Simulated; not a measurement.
**CaCN$_{2}$: what symmetry allows forces and stress to be**

```
Ca C N
1.0
     1.85041    1.06834    4.90481
    -1.85041    1.06834    4.90481
     0.00000   -2.13667    4.90481
Ca C N
1 1 2
Direct
  0.03510 0.03510 0.92980
  0.50000 0.50000 0.50000
  0.41500 0.41500 0.41500
  0.58500 0.58500 0.58500
```

All numbers below come from DFT PBE, scalar-relativistic, plane waves, PAW.

Cutoff 420 eV; k points 9×9×9 on the computed 4-atom cell (Γ-centred); Gaussian smearing, width 0.02 eV; no spin polarisation.

This distorted cell has space group Cm, with 2 operations.

Task: Without a calculation: in which directions can each atom feel a force?

Result: A force must be left unchanged by every operation that keeps its atom in place, so it lies in the space that those operations leave fixed. Atoms that the group maps onto each other feel forces of one size.
```json
{"atom": "Ca1", "site symmetry": "m", "operations at the site": "2", "equivalent to atom": "1", "allowed force (Cartesian)": "in the plane normal to (1.00, 0.00, 0.00)"}
{"atom": "C2", "site symmetry": "m", "operations at the site": "2", "equivalent to atom": "2", "allowed force (Cartesian)": "in the plane normal to (1.00, 0.00, 0.00)"}
{"atom": "N3", "site symmetry": "m", "operations at the site": "2", "equivalent to atom": "3", "allowed force (Cartesian)": "in the plane normal to (1.00, 0.00, 0.00)"}
{"atom": "N4", "site symmetry": "m", "operations at the site": "2", "equivalent to atom": "4", "allowed force (Cartesian)": "in the plane normal to (1.00, 0.00, 0.00)"}
```

That leaves 8 independent force components of 12, tied by 2 conditions that the forces sum to zero, so 6 remain. A relaxation in this cell that keeps the symmetry moves the atoms in these directions alone.

Task: And the stress tensor?

Result: It must be invariant under the point group, which leaves 4 independent components: xz, xy vanish.

Task: Do the computed values obey this?

Result: Yes. Forces (eV/Å):
```
Ca1  0.000 -1.186 -0.084
C2   0.000  0.115  0.019
N3   0.000  0.718  1.622
N4   0.000  0.352 -1.557
```

Stress (GPa, compression positive, xx yy zz yz xz xy): 2.53 3.61 -4.91 1.33 0.00 0.00. The program imposes the same operations on density, forces and stress, so this confirms the analysis and is no independent test of the calculation.

Timing: the PBE single point behind this (4 atoms in its input) took 37 s of wall time on one thread (processor not recorded). Command: `dft run input.yaml --threads 1 --pin off --max-ram 1331MiB --backend cpu --events-out ev --progress --plain --runs-dir out`. The program was a development build.
